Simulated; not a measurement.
Crystal: Bi2TeSe2 (Skippenite).

```xyz
5
Lattice="2.0915 1.2075 9.7123 -2.0915 1.2075 9.7123 0.0000 -2.4151 9.7123" Properties=species:S:1:pos:R:3 pbc="T T T"
Bi    0.0000    0.0000   17.5387
Bi    0.0000    0.0000   11.5983
Te    0.0000    0.0000    0.0000
Se    0.0000    0.0000   22.9716
Se    0.0000    0.0000    6.1654
```

Base run:

- Program: an electronic-structure code
- Functional: LDA
- Potentials or basis: all-electron LAPW, scalar-relativistic
- Cutoff: 192 eV (chosen from the basis error)
- Basis error allowed: 0.002 eV/atom
- k mesh: 7 × 7 × 7
- Occupations: fermi-dirac, width 0.05 eV
- Spin: no spin polarisation

Its results: band gap on the k mesh 0.39 eV, direct; pressure 0.4 GPa; largest force 1.782 eV/Å.

Question: After a change of settings the same cell gave: band gap on the k mesh 0.76 eV, direct; pressure 3.8 GPa; largest force 2.042 eV/Å. Which change was it?
A. functional from LDA to PBEsol
B. functional from LDA to r2SCAN
C. functional from LDA to PBE

Answer: B.

r2SCAN gives the wider gap, since meta-GGAs in the generalised Kohn-Sham scheme recover part of the derivative discontinuity.

Caveats: spin-orbit coupling is left out, which as a rule narrows the gap of such compounds by several tenths of an eV; forces of over 1 eV/Å show positions far from the minimum, so gaps and moduli don't describe the material at rest.

Wall time of the runs with 5 atoms in the input: LDA band structure, 33 s; r2SCAN band structure, 39 s; PBEsol band structure, 41 s; PBE band structure, 46 s. They ran on 4 threads of Intel Xeon at 2.7 GHz. Each time covers all that its run computed. The hosts were shared, so the times are rough. The program was a development build.
